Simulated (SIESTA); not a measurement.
**MgZnO2 under changes of volume**

One of the cells (9.921 Å³/atom); the others are scaled copies at fixed shape and fractional positions:

```
Zn Mg O
1.0
     1.52181    0.87862    4.94647
    -1.52181    0.87862    4.94647
     0.00000   -1.75724    4.94647
Zn Mg O
1 1 2
Direct
  0.50000 0.50000 0.50000
  0.00000 0.00000 0.00000
  0.74709 0.74709 0.74709
  0.25291 0.25291 0.25291
```

The cell comes from a database or a generator and needn't be the stable form of this composition.

```yaml
Program: SIESTA 5.4.2
Functional: PBEsol
Potentials_or_basis: PseudoDojo 0.4 standard (PBEsol files)
Basis: DZP (energy shift 0.003 Ry; two zetas on semicore shells)
Grid_cutoff: 800 Ry
Energy_shift: 0.003 Ry
k_mesh: 10 × 10 × 10
Occupations: fermi-dirac, width 0.05 eV
Spin: no spin polarisation
```

```csv
volume (Å³/atom),energy over the lowest point (meV/atom),pressure (GPa),gap on the mesh (eV),largest force (eV/Å)
9.326,5.11,5.8,2.76,0.241
9.524,?,?,?,?
9.722,0.00,-1.4,2.49,0.255
9.921,3.89,-4.8,2.36,0.270
10.119,11.83,-7.9,2.24,0.292
10.318,23.18,-10.4,2.12,0.302
10.516,37.38,-12.6,2.01,0.299
```

Problem. What does the run at 9.524 Å³/atom give?

Solution. Energy over the lowest point 0.36 meV/atom; pressure 2.0 GPa; gap on the mesh 2.62 eV; largest force 0.251 eV/Å.

Worked out: A Birch-Murnaghan fit of order 3 (a polynomial in V^(-2/3)) to the other rows has its minimum at 9.63 Å³/atom with B0 = V·E''(V) = 176 GPa and B' = 4.4 at fixed shape and positions, which overstates the stiffness. It gives 0.15 meV/atom at 9.524 Å³/atom, against the run's 0.36, and -dE/dV = 2.0 GPa, against 2.0. A straight line through the other rows of the gap, of slope -6.25 eV per unit of ln V, gives 2.62 eV, against the run's 2.62.

Energies are extrapolated to zero smearing.

Caveats: short orbitals over semicore shells can move pressures by several GPa; the valence orbitals were made in a potential fitted to the semicore shell under them, which widens gaps by tenths of an eV or more; the basis of atomic orbitals isn't converged, which shifts pressures, moduli and gaps.

A mesh can miss the band edges.

Cost: 7 timed runs behind this (PBEsol single point; inputs of 4 atoms) took 2.8 to 3.4 min of wall time each (median 3 min), on one thread of Arm Neoverse V1. Launch command of the longest: `siesta < MgZnO2.fdf > MgZnO2.out 2>&1`. The hosts were shared with other jobs.
